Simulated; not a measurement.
**How much does the functional matter for the cell of BaMg₂Sb₂?**

The starting cell is an entry of the Crystallography Open Database (1977):

```xyz
5
Lattice="4.7700 0.0000 0.0000 -2.3850 4.1309 0.0000 0.0000 0.0000 8.1000" Properties=species:S:1:pos:R:3 pbc="T T T"
Ba    0.0000    0.0000    0.0000
Mg    0.0000    2.7540    5.0601
Mg    2.3850    1.3770    3.0399
Sb    0.0000    2.7540    2.1708
Sb    2.3850    1.3770    5.9292
```

Atoms and cell were relaxed at zero pressure with plane-wave PAW DFT (one set of PAW datasets, made under PBE, for all functionals; 420 eV, r2SCAN 500 eV; 6×6×4 Γ-centred mesh, fermi-dirac occupations of width 0.020 eV; no spin polarisation, no spin-orbit coupling, no dispersion correction), keeping the symmetry (P-3m1, No. 164).

Task: What cells and energies do LDA, PBEsol, PBE, r2SCAN give?

Result: The relaxed conventional cells:

| functional | a (Å) | c (Å) | volume (Å³/atom) | formation energy (eV/atom) |
| --- | --- | --- | --- | --- |
| LDA | 4.708 | 7.964 | 30.58 | -0.819 |
| PBEsol | 4.758 | 8.059 | 31.61 | -0.789 |
| PBE | 4.813 | 8.190 | 32.86 | -0.791 |
| r2SCAN | 4.792 | 8.193 | 32.59 | -0.968 |
| the entry | 4.770 | 8.100 | 31.92 | – |

LDA gives the smallest volume and PBE the largest, 7.5 % more, the usual order, since LDA overbinds and PBE's gradient terms loosen the lattice. Against the entry's volume: LDA -4.2 %, PBEsol -1.0 %, PBE +2.9 %, r2SCAN +2.1 %; PBEsol comes nearest. The formation energies span 0.18 eV an atom, lowest under r2SCAN.

Caveats: each relaxation keeps the start's symmetry, so a distorted cell may lie lower; computed cells are at 0 K with fixed nuclei, while the entry holds thermal expansion, often some tenths of a per cent in volume and more in soft crystals; formation energies are at zero smearing against the elements' usual phases under the same functional, gases as free molecules, uncorrected.

Cost: 5 timed runs behind this (inputs of 5 atoms) took 14 to 37 s of wall time each (median 16 s), on 2 threads of Intel Xeon Platinum 8488C (Sapphire Rapids). Launch command: `dft run input.yaml --threads 2 --pin off --max-ram 5632MiB --backend cpu --events-out ev --progress --plain --runs-dir out`. The hosts were shared with other jobs. The program was a development build.
